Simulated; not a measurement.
**ZrS2: work and stress of cleavage**

Method: DFT PBE+D3(BJ), scalar-relativistic, plane waves, PAW. Settings: plane waves to 420 eV, k-mesh 7×5×2 (Γ-centred), Gaussian smearing 0.05 eV. No spin polarisation. Energies are free energies at this smearing, counted from the undisturbed cell; pressure is positive in compression.

Reference structure (as given, not relaxed at this level; it stands at 0.3 GPa):

```xyz
12
Lattice="1.8150 -3.1437 0.0000 0.0000 0.0000 -5.8500 10.8900 6.2873 0.0000" Properties=species:S:1:pos:R:3 pbc="T T T"
Zr   10.4364    6.0255    0.0000
Zr    3.1764   -0.2619    0.0000
Zr    4.9914    2.8818    0.0000
Zr    8.6214    2.8818    0.0000
S     1.3614   -1.3098   -4.3922
S     3.1764    1.8339   -4.3922
S     6.8064    1.8339   -4.3922
S     8.6214    4.9776   -4.3922
S     1.3614    0.7860   -1.4578
S     4.9914    0.7860   -1.4578
S     6.8064    3.9297   -1.4578
S    10.4364    3.9297   -1.4578
```

The cut lies on the cell's a–b face, a (1 0 0) plane (indices in the standard cell, whose axes needn't be the Cartesian ones shown) of area 21.24 Å², between layers 1.05 Å apart. Vector c is lengthened by d along the normal with the atoms' Cartesian places fixed: one unrelaxed cut a cell. The traction is positive where the two halves pull on each other.

```csv
d (Å),energy (J/m²),traction (GPa)
-0.30,0.44,-31.5
-0.15,0.10,-14.1
0.00,0.00,-0.5
0.25,0.20,15.5
0.50,0.72,24.8
0.75,1.40,28.6
1.00,2.11,28.1
1.50,3.37,21.5
2.00,4.26,14.5
3.00,5.21,5.6
4.50,5.65,1.3
6.00,5.78,0.5
```

Question: What are the work of separation and the cleavage stress, and do they fit the universal binding curve?

Answer: The energy levels off near W ≈ 5.78 J/m² (the traction is down to 0.5 GPa), the energy of the two unrelaxed faces, 2.89 J/m² each on average. The largest sampled traction is 28.6 GPa at d = 0.75 Å, and a parabola through it and its two neighbours peaks at σ_max ≈ 28.9 GPa, d ≈ 0.85 Å. The curve E = W[1 − (1 + d/ℓ)exp(−d/ℓ)] peaks in traction at d = ℓ with σ_max = W/(eℓ); with 1 J/m² per Å = 10 GPa this W and σ_max give ℓ = 0.74 Å. A parabola through that curve at the same three d peaks at 0.76 Å, against 0.85 Å here, a fair fit. The cut parts unlike faces (Zr and S); in an ionic crystal that makes them polar, and the energy then depends on the thickness of the slab. The opened faces are metallic here, and spin polarisation, left out, could lower W. Real crystals break at far lower stress, because cracks concentrate it, and on the plane of lowest W, which needn't be this one.

The cut is rigid; relaxing the faces lowers these energies and usually the stresses. The start isn't at rest at this level: it stands under 0.3 GPa with forces up to 0.11 eV/Å, so these aren't the figures of the relaxed crystal.

The gap closes along the scan, which can put kinks into the curve.

Cost: 12 runs of about 5.2 core-minutes in all, on Intel Xeon 6975P-C (Granite Rapids) (shared hosts).